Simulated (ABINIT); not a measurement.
Runs of ABINIT 10.8.3 (patched build) on BaF2 (Frankdicksonite). It takes space group Fm-3m (No. 225, cubic). The conventional cell has a = 6.200 Å, b = 6.200 Å, c = 6.200 Å, α = 90.00°, β = 90.00°, γ = 90.00°. Ba (site symmetry m-3m) is surrounded by 8 F at 2.68 Å. F (site symmetry -43m) is surrounded by 4 Ba at 2.68 Å. 

| task | level | potentials or basis | k mesh | gap on the mesh (eV) | pressure (GPa) |
| --- | --- | --- | --- | --- | --- |
| band structure | PW91 | JTH PAW PBE v2.0 | 8 × 8 × 8 | 6.84 | 1.7 |
| single point | LDA | JTH PAW LDA v2.0 | 10 × 10 × 10 | 6.39 | -3.7 |
| single point | PBEsol | JTH PAW PBE v2.0 | 6 × 6 × 6 | 6.66 | -0.9 |
| band structure | RPBE | JTH PAW PBE v2.0 | 8 × 8 × 8 | (c) | (a) |
| band structure | SOGGA | JTH PAW PBE v2.0 | 8 × 8 × 8 | (b) | -1.1 |

Alike in all rows: no spin polarisation; cell as given; cutoff (eV) 626; smearing fermi-dirac 0.05 eV.

**Question.** Estimate the missing entries.

**Answer.** (a) 4.9; (b) 6.65; (c) 7.07.

Caveats: this set's barium file shifts pressures by 1.5 GPa and gaps by 0.1 eV against other sets; spin-orbit coupling is left out, which moves the levels of the heavy elements; the PAW data sets were made with another functional, which shifts forces and pressure a little (some runs).

A k mesh can miss the band edges, and the runs leave out spin-orbit coupling on Ba.

Wall-clock times with 3 atoms in the input: PBEsol single point, 25 s; LDA single point, 50 s; SOGGA band structure, 1.7 min; PW91 band structure, 1.8 min; RPBE band structure, 2 min. They ran on one thread of Arm Neoverse V1. Launch command: `abinit run.abi > log 2>&1`. The times give a sense of scale, and aren't a controlled comparison. The hosts were shared with other jobs.
